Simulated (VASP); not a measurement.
# InPd3 (I4/mmm) in VASP: band structure with BLYP+D4

Aim: the band structure of InPd3 with BLYP+D4.

Everything below comes from runs of VASP 6.6.1. Logs are shortened: lines on timing, memory, paths and dates and some standing lists are left out, and cuts for length are marked.

### 1 Starting point

Symmetry: I4/mmm, No. 139, tetragonal system. The conventional cell has a = 4.132 Å, b = 4.132 Å, c = 7.519 Å, α = 90.00°, β = 90.00°, γ = 90.00°. In (site symmetry 4/mmm) has 12 Pd at 2.79 to 2.92 Å as nearest neighbours. Pd (site symmetry 4/mmm) is surrounded by 8 Pd at 2.79 Å and 4 In at 2.92 Å. Pd (site symmetry -4m2) is surrounded by 4 In at 2.79 Å and 8 Pd at 2.79 to 2.92 Å.

The cell comes from a database or a generator and needn't be the stable form of this composition.

### 2 Band structure, BLYP+D4

The input, POSCAR:

```
InPd3
1.0
   -2.0661539724      2.0661539724      3.7594988238
    2.0661539724     -2.0661539724      3.7594988238
    2.0661539724      2.0661539724     -3.7594988238
In Pd
1 3
Direct
    0.0000000000      0.0000000000      0.0000000000
    0.5000000000      0.5000000000      0.0000000000
    0.2500000000      0.7500000000      0.5000000000
    0.7500000000      0.2500000000      0.5000000000
```

The input, INCAR.step1:

```
SYSTEM = InPd3
  PREC = Accurate
  ENCUT = 500
  EDIFF = 1E-7
  ISMEAR = 1
  SIGMA = 0.1
  LREAL = .False.
  LASPH = .True.
  NELM = 100
  ALGO = Normal
  ISIF = 2
  LWAVE = .False.
  LCHARG = .True.
  LMAXMIX = 4
  GGA = B5
  ALDAX = 1.0
  AGGAX = 1.0
  AGGAC = 1.0
  ALDAC = 0.0
  IVDW = 13
  VDW_S6 = 1.0
  VDW_S8 = 2.34076671
  VDW_A1 = 0.44488865
  VDW_A2 = 4.0933009
  NBANDS = 24
```

The input, KPOINTS.step1:

```
Automatic mesh
0
Gamma
  9 9 9
  0 0 0
```

The input, INCAR.step2:

```
SYSTEM = InPd3
  PREC = Accurate
  ENCUT = 500
  EDIFF = 1E-7
  ISMEAR = 0
  SIGMA = 0.05
  LREAL = .False.
  LASPH = .True.
  NELM = 100
  ALGO = Normal
  ISIF = 2
  LWAVE = .False.
  LCHARG = .False.
  LMAXMIX = 4
  GGA = B5
  ALDAX = 1.0
  AGGAX = 1.0
  AGGAC = 1.0
  ALDAC = 0.0
  IVDW = 13
  VDW_S6 = 1.0
  VDW_S8 = 2.34076671
  VDW_A1 = 0.44488865
  VDW_A2 = 4.0933009
  NBANDS = 24
  ICHARG = 11
```

The input, KPOINTS.step2:

```
path GXYSGZS1NPY1Z,XP
15
line-mode
reciprocal
 0.0000000000  0.0000000000  0.0000000000  G
 0.5000000000 -0.5000000000  0.0000000000  X

 0.5000000000 -0.5000000000  0.0000000000  X
 0.5000000000 -0.5000000000  0.1510203467  Y

 0.5000000000 -0.5000000000  0.1510203467  Y
 0.3255101733 -0.3255101733  0.3255101733  S

 0.3255101733 -0.3255101733  0.3255101733  S
 0.0000000000  0.0000000000  0.0000000000  G

 0.0000000000  0.0000000000  0.0000000000  G
 0.5000000000  0.5000000000 -0.5000000000  Z

 0.5000000000  0.5000000000 -0.5000000000  Z
 0.6744898267  0.3255101733 -0.3255101733  S1

 0.6744898267  0.3255101733 -0.3255101733  S1
 0.5000000000  0.0000000000  0.0000000000  N

 0.5000000000  0.0000000000  0.0000000000  N
 0.7500000000 -0.2500000000 -0.2500000000  P

 0.7500000000 -0.2500000000 -0.2500000000  P
 0.8489796533  0.1510203467 -0.5000000000  Y1

 0.8489796533  0.1510203467 -0.5000000000  Y1
 0.5000000000  0.5000000000 -0.5000000000  Z

 0.5000000000 -0.5000000000  0.0000000000  X
 0.7500000000 -0.2500000000 -0.2500000000  P
```

Potentials or basis: VASP PAW PBE potentials, release 54 (In, Pd).

Launch:

```console
$ cat potpaw_PBE.54/In/POTCAR potpaw_PBE.54/Pd/POTCAR > POTCAR
$ cp INCAR.step1 INCAR
$ cp KPOINTS.step1 KPOINTS
$ mpirun -np 1 vasp_std > vasp.out
$ cp INCAR.step2 INCAR
$ cp KPOINTS.step2 KPOINTS
$ mpirun -np 1 vasp_std > vasp.out
```

OUTCAR:

```text
SYSTEM = InPd3
   PREC = Accurate
   ENCUT = 500
   EDIFF = 1E-7
   ISMEAR = 0
   LREAL = .False.
   LASPH = .True.
   NELM = 100
   ISIF = 2
   GGA = B5
   IVDW = 13
   ICHARG = 11

 ion  position               nearest neighbor table
   1  0.000  0.000  0.000-   4 2.79   3 2.79   4 2.79   3 2.79   3 2.79   4 2.79   3 2.79   4 2.79
                             2 2.92   2 2.92   2 2.92   2 2.92
   2  0.500  0.500  0.000-   3 2.79   4 2.79   3 2.79   4 2.79   3 2.79   4 2.79   3 2.79   4 2.79
                             1 2.92   1 2.92   1 2.92   1 2.92
   3  0.250  0.750  0.500-   1 2.79   2 2.79   1 2.79   2 2.79   1 2.79   2 2.79   1 2.79   2 2.79
                             4 2.92   4 2.92   4 2.92   4 2.92
   4  0.750  0.250  0.500-   2 2.79   1 2.79   2 2.79   1 2.79   1 2.79   2 2.79   1 2.79   2 2.79
                             3 2.92   3 2.92   3 2.92   3 2.92

  LATTYP: Found a body centered tetragonal cell.
 ALAT       =     4.1323079448
 C/A-ratio  =     1.8195637276

  Lattice vectors:

 A1 = (  -2.0661539724,   2.0661539724,   3.7594988238)
 A2 = (   2.0661539724,  -2.0661539724,   3.7594988238)
 A3 = (   2.0661539724,   2.0661539724,  -3.7594988238)

Analysis of symmetry for initial positions (statically):
=====================================================================
 Subroutine PRICEL returns:
 Original cell was already a primitive cell.

 Routine SETGRP: Setting up the symmetry group for a
 body centered tetragonal supercell.

 Subroutine GETGRP returns: Found 16 space group operations
 (whereof 16 operations were pure point group operations)
 out of a pool of 16 trial point group operations.

The static configuration has the point symmetry D_4h.

Analysis of symmetry for dynamics (positions and initial velocities):
=====================================================================
 Subroutine PRICEL returns:
 Original cell was already a primitive cell.

 Routine SETGRP: Setting up the symmetry group for a
 body centered tetragonal supercell.

 Subroutine GETGRP returns: Found 16 space group operations
 (whereof 16 operations were pure point group operations)
 out of a pool of 16 trial point group operations.

The dynamic configuration has the point symmetry D_4h.

 Subroutine INISYM returns: Found 16 space group operations
 (whereof 16 operations are pure point group operations),
 and found     1 'primitive' translations

----------------------------------------------------------------------------------------

                                     Primitive cell

  volume of cell :      64.1971

  direct lattice vectors                    reciprocal lattice vectors
    -2.066153972  2.066153972  3.759498824     0.000000000  0.241995518  0.132996451
     2.066153972 -2.066153972  3.759498824     0.241995518  0.000000000  0.132996451
     2.066153972  2.066153972 -3.759498824     0.241995518  0.241995518  0.000000000

  length of vectors
     4.761493031  4.761493031  4.761493031     0.276133820  0.276133820  0.342233343

  position of ions in fractional coordinates (direct lattice)
     0.000000000  0.000000000  0.000000000
     0.500000000  0.500000000  0.000000000
     0.250000000  0.750000000  0.500000000
     0.750000000  0.250000000  0.500000000

  ion indices of the primitive-cell ions
   primitive index   ion index
                 1           1
                 2           2
                 3           3
                 4           4

----------------------------------------------------------------------------------------

 KPOINTS: path GXYSGZS1NPY1Z,XP

Interpolating k-points between supplied coordinates.

 Line segments in fractional coordinates (reciprocal lattice):
    0.000000  0.000000  0.000000  ...  0.500000 -0.500000  0.000000
    0.500000 -0.500000  0.000000  ...  0.500000 -0.500000  0.151020
    0.500000 -0.500000  0.151020  ...  0.325510 -0.325510  0.325510
    0.325510 -0.325510  0.325510  ...  0.000000  0.000000  0.000000
    0.000000  0.000000  0.000000  ...  0.500000  0.500000 -0.500000
    0.500000  0.500000 -0.500000  ...  0.674490  0.325510 -0.325510
    0.674490  0.325510 -0.325510  ...  0.500000  0.000000  0.000000
    0.500000  0.000000  0.000000  ...  0.750000 -0.250000 -0.250000
    0.750000 -0.250000 -0.250000  ...  0.848980  0.151020 -0.500000
    0.848980  0.151020 -0.500000  ...  0.500000  0.500000 -0.500000
    0.500000 -0.500000  0.000000  ...  0.750000 -0.250000 -0.250000

 Generated    15 points on each line segment, for a total of    165 k-points:

 Following reciprocal coordinates:
            Coordinates               Weight
  0.000000  0.000000  0.000000      0.006061
  0.035714 -0.035714  0.000000      0.006061
  0.071429 -0.071429  0.000000      0.006061
  0.107143 -0.107143  0.000000      0.006061
  0.142857 -0.142857  0.000000      0.006061
  0.178571 -0.178571  0.000000      0.006061
[... 16 lines left out ...]
  0.500000 -0.500000  0.075510      0.006061
  0.500000 -0.500000  0.086297      0.006061
 [... further k-points ...]
   k-points           NKPTS =    165   k-points in BZ     NKDIM =    165   number of bands    NBANDS=     24
   number of dos      NEDOS =    301   number of ions     NIONS =      4
   total plane-waves  NPLWV =  46656
   dimension x,y,z NGX =    36 NGY =   36 NGZ =   36
   dimension x,y,z NGXF=    72 NGYF=   72 NGZF=   72
   ions per type =               1   3
   NGX,Y,Z   is equivalent  to a cutoff of  12.57, 12.57, 12.57 a.u.
   NGXF,Y,Z  is equivalent  to a cutoff of  25.14, 25.14, 25.14 a.u.
 SYSTEM =  InPd3
   PREC   = accura    normal or accurate (medium, high low for compatibility)
   ISTART =      0    job   : 0-new  1-cont  2-samecut
   ICHARG =     11    charge: 1-file 2-atom 10-const
   ISPIN  =      1    spin polarized calculation?
   LNONCOLLINEAR =      F non collinear calculations
   LSORBIT =      F    spin-orbit coupling
   LASPH  =      T    aspherical Exc in radial PAW
   ENCUT  =  500.0 eV  36.75 Ry    6.06 a.u.   8.68  8.68  8.68*2*pi/ulx,y,z
   NELM   =    100;   NELMIN=  2; NELMDL=  0     # of ELM steps
   EDIFF  = 0.1E-06   stopping-criterion for ELM
   LREAL  =      F    real-space projection
   EDIFFG = 0.1E-05   stopping-criterion for IOM
   NSW    =      0    number of steps for IOM
   IBRION =     -1    ionic relax: 0-MD 1-quasi-New 2-CG
   NFREE  =      0    steps in history (QN), initial steepest desc. (CG)
   ISIF   =      2    stress and relaxation
   ISYM   =      2    0-nonsym 1-usesym 2-fastsym
   POTIM  = 0.5000    time-step for ionic-motion
   TEBEG  =    0.0;   TEEND  =   0.0 temperature during run
   PSTRESS=    0.0 pullay stress
   NELECT =      33.0000    total number of electrons
   NUPDOWN=      -1.0000    fix difference up-down
   EMIN   =  10.00;   EMAX   =-10.00  energy-range for DOS
   EFERMI =   0.00;   METHOD = LEGACY
   ISMEAR =     0;   SIGMA  =   0.05  broadening in eV -4-tet -1-fermi 0-gaus
   EFERMI_NEDOS =   21; number of points for ismear=-14 and -15
   IALGO  =     38    algorithm
   IMIX   =      4    mixing-type and parameters
     AMIX     =   0.40;   BMIX     =  1.00
     AMIX_MAG =   1.60;   BMIX_MAG =  1.00
  volume/ion in A,a.u.               =      16.05       108.31
  Fermi-wavevector in a.u.,A,eV,Ry     =   1.311418  2.478220 23.399522  1.719816
  Thomas-Fermi vector in A             =   2.441881
   LORBIT       =      0    0 simple, 1 ext, 2 COOP (PROOUT), +10 PAW based schemes
   GGA     = B5    functional components
   LHFCALC =     F    Hartree Fock is set to
   AEXX    =    0.0000 exact exchange contribution
   IVDW    =    13    specifies the selected vdW correction
   LEPSILON=     F    determine dielectric tensor
   LRPA    =     F    only Hartree local field effects (RPA)
 non-spin polarized calculation
 Gauss-broadening in eV      SIGMA  =   0.05
  energy-cutoff  :      500.00
  volume of cell :       64.20
 maximum number of plane-waves:      1667
 NGX is ok and might be reduce to    36

 number of electron      33.0000007 magnetization

 Free energy of the ion-electron system (eV)
  ---------------------------------------------------
  ext. energy  EPLUGINS =         0.00000000
  ---------------------------------------------------
  free energy    TOTEN  =       -14.84961820 eV

  energy without entropy =      -14.83991351  energy(sigma->0) =      -14.84476586

 E-fermi :   9.1772     XC(G=0): -11.8415

 val. band max:        9.1771344920   @ k =   0.5872   0.4128  -0.4128
 cond. band min:       9.1786062997   @ k =   0.5714  -0.0714  -0.0714
 fundamental gap:      0.0014718077
 Fermi energy:         9.1772099973

 k-point     1 :       0.0000    0.0000    0.0000
  band No.  band energies     occupation
      1       0.8581      2.00000
      2       5.1092      2.00000
      3       5.2184      2.00000
      4       5.4041      2.00000
      5       5.6615      2.00000
      6       5.6615      2.00000
[... 16 lines left out ...]
     23      17.4553      0.00000
     24      17.6780      0.00000

 k-point     2 :       0.0357   -0.0357    0.0000
  band No.  band energies     occupation
      1       0.8833      2.00000
      2       5.1218      2.00000
      3       5.2333      2.00000
      4       5.3863      2.00000
      5       5.6619      2.00000
      6       5.6752      2.00000
[... 16 lines left out ...]
     23      17.5664      0.00000
     24      17.9531      0.00000

 k-point     3 :       0.0714   -0.0714    0.0000
  band No.  band energies     occupation
      1       0.9584      2.00000
      2       5.1582      2.00000
      3       5.2772      2.00000
      4       5.3252      2.00000
      5       5.6747      2.00000
      6       5.7160      2.00000
[... 16 lines left out ...]
     23      17.8427      0.00000
     24      18.5504      0.00000
[... 514 lines left out ...]
 k-point    23 :       0.5000   -0.5000    0.0755
  band No.  band energies     occupation
      1       3.0372      2.00000
      2       5.0205      2.00000
      3       5.1737      2.00000
      4       6.0641      2.00000
      5       6.0824      2.00000
      6       6.1721      2.00000
[... 16 lines left out ...]
     23      20.0875      0.00000
     24      20.1357      0.00000

 k-point    24 :       0.5000   -0.5000    0.0863
  band No.  band energies     occupation
      1       3.0454      2.00000
      2       5.0363      2.00000
      3       5.1426      2.00000
      4       6.0403      2.00000
      5       6.1044      2.00000
      6       6.1776      2.00000
[... 16 lines left out ...]
     23      20.0979      0.00000
     24      20.1428      0.00000

 [... further k-points ...]

------------------------ aborting loop because EDIFF is reached ----------------------------------------

  DFT-D4 for vdW energy calculation

  Edisp (eV):   -3.70469

  FORCE on cell =-STRESS in cart. coord.  units (eV):
  Direction    XX          YY          ZZ          XY          YZ          ZX
  --------------------------------------------------------------------------------------
  -------------------------------------------------------------------------------------
  Total      -1.62700    -1.62700    -3.62339     0.00000     0.00000     0.00000
  in kB     -40.60533   -40.60533   -90.42954     0.00000     0.00000     0.00000
  external pressure =      -57.21 kB  Pullay stress =        0.00 kB

 VOLUME and BASIS-vectors are now :
 -----------------------------------------------------------------------------
  energy-cutoff  :      500.00
  volume of cell :       64.20
      direct lattice vectors                 reciprocal lattice vectors
    -2.066153972  2.066153972  3.759498824     0.000000000  0.241995518  0.132996451
     2.066153972 -2.066153972  3.759498824     0.241995518  0.000000000  0.132996451
     2.066153972  2.066153972 -3.759498824     0.241995518  0.241995518  0.000000000

 POSITION                                       TOTAL-FORCE (eV/Angst)
 -----------------------------------------------------------------------------------
      0.00000      0.00000      0.00000        -0.000000     -0.000000     -0.000000
      0.00000      0.00000      3.75950        -0.000000     -0.000000     -0.000000
      2.06615      0.00000      1.87975         0.000000     -0.000000      0.000000
      0.00000      2.06615      1.87975        -0.000000      0.000000      0.000000
 -----------------------------------------------------------------------------------
    total drift:                               -0.000000      0.000000     -0.000000

  FREE ENERGIE OF THE ION-ELECTRON SYSTEM (eV)
  ---------------------------------------------------
  free  energy   TOTEN  =       -18.5543049701 eV

  energy  without entropy=      -18.5446002728  energy(sigma->0) =      -18.54945262
```

Wall time 6.1 min (1 thread of AMD EPYC 7R13 (Zen 3), shared host); peak memory 0.32 GiB.

Results:

```
Band gap along the path    : none (metal or under the smearing width)
Dispersion energy per atom : -0.926 eV
```

Levels at the corners of the path, in eV from the Fermi level:
```
point  band 15  band 16  band 17  band 18  band 19  band 20
    Γ    -0.95    -0.29     2.53     4.71     5.70     5.70
    X    -0.64    -0.61    -0.61    -0.16     0.93     3.90
    X    -0.64    -0.61    -0.61    -0.16     0.93     3.90
    Y    -0.73    -0.66    -0.30    -0.30     0.97     5.58
    Y    -0.73    -0.66    -0.30    -0.30     0.97     5.58
    S    -1.33    -0.43    -0.08    -0.04     3.69     6.47
    S    -1.33    -0.43    -0.08    -0.04     3.69     6.47
    Γ    -0.95    -0.29     2.53     4.71     5.70     5.70
    Γ    -0.95    -0.29     2.53     4.71     5.70     5.70
    Z    -0.39    -0.39    -0.29     0.83     0.83     6.10
    Z    -0.39    -0.39    -0.29     0.83     0.83     6.10
   S1    -1.33    -0.43    -0.08    -0.04     3.69     6.47
   S1    -1.33    -0.43    -0.08    -0.04     3.69     6.47
    N    -1.43    -0.54    -0.19     3.02     3.87     6.27
    N    -1.43    -0.54    -0.19     3.02     3.87     6.27
    P    -0.72    -0.65    -0.48     0.62     0.62     5.65
    P    -0.72    -0.65    -0.48     0.62     0.62     5.65
   Y1    -0.73    -0.66    -0.30    -0.30     0.97     5.58
   Y1    -0.73    -0.66    -0.30    -0.30     0.97     5.58
    Z    -0.39    -0.39    -0.29     0.83     0.83     6.10
    X    -0.64    -0.61    -0.61    -0.16     0.93     3.90
    P    -0.72    -0.65    -0.48     0.62     0.62     5.65
```

Caveat: the log is that of the step along the path at fixed density, whose energy, stress, charges and moments have no meaning; the PAW data sets were made with another functional, which shifts forces and pressure a little; spin-orbit coupling is left out, which moves the levels of the heavy elements; pairwise dispersion overbinds metals, which lowers pressure and volume.
